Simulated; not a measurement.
CuO:

```
CELL_PARAMETERS angstrom
1.99097 -2.15355 0.00000
1.99097 2.15355 0.00000
0.00000 0.00000 5.15593
ATOMIC_POSITIONS crystal
Cu 0.50000 0.00000 0.00000
Cu 0.00000 0.50000 0.50000
O 0.50000 0.50000 0.25000
O 0.50000 0.50000 0.75000
```

Measurements of this composition are mostly on another form, of space group No. 15.

```yaml
Program: an electronic-structure code
Task: relaxation of cell and atoms
Functional: BLYP
Potentials_or_basis: built-in PAW
Cutoff: "420 eV (not typed: the program's choice for these potentials)"
k_mesh: 9 × 9 × 5
Occupations: fermi-dirac, width 0.05 eV
Spin: no spin polarisation
```

At the start: volume 11.05 Å³/atom.

Question: Where does the relaxation end?

Answer: It ends after 11 steps and the volume is 11.65 Å³/atom (+5.4 %); space group P4_2/mmc (No. 131, to 0.05 Å).

The path:
```csv
step,energy change (eV),largest force (eV/Å),volume (Å³)
1,0.0000,0.0000,44.21
2,-0.0327,0.0000,45.35
3,-0.0404,0.0000,46.37
4,-0.0404,0.0000,46.39
5,-0.0405,0.0000,46.38
6,-0.0561,0.0000,46.38
7,-0.0566,0.0000,46.56
8,-0.0565,0.0000,46.58
9,-0.0578,0.0000,46.58
10,-0.0578,0.0000,46.59
11,-0.0578,0.0000,46.59
```

Final structure:
```yaml
crystal:
  lattice:
    - [2.11423, -2.12017, 0.00000]
    - [2.11423, 2.12017, 0.00000]
    - [0.00000, 0.00000, 5.19661]
  atoms:
    - { symbol: Cu, position: [0.50000, 0.00000, 0.00000] }
    - { symbol: Cu, position: [0.00000, 0.50000, 0.50000] }
    - { symbol: O, position: [0.50000, 0.50000, 0.25000] }
    - { symbol: O, position: [0.50000, 0.50000, 0.75000] }
```

Caveat: the plane-wave basis is chosen anew once the cell has moved, so the energies of steps on either side of that aren't comparable; the pressure holds a Pulay correction of +0.8 GPa for the finite cutoff; the run has no spin polarisation; the PAW data sets come from PBE, with cores solved anew for the run's functional, which leaves a small shift of forces and pressure.

Time and hardware: the BLYP cell relaxation behind this (4 atoms in its input) needed 31 s (wall time) on 2 threads of Arm Neoverse V1, with a peak memory of 0.39 GiB. Command: `dft run input.yaml --threads 2 --pin off --max-ram 5632MiB --backend cpu --events-out ev --progress --plain --runs-dir out`. The host was shared, so the time is rough. The program was a development build.
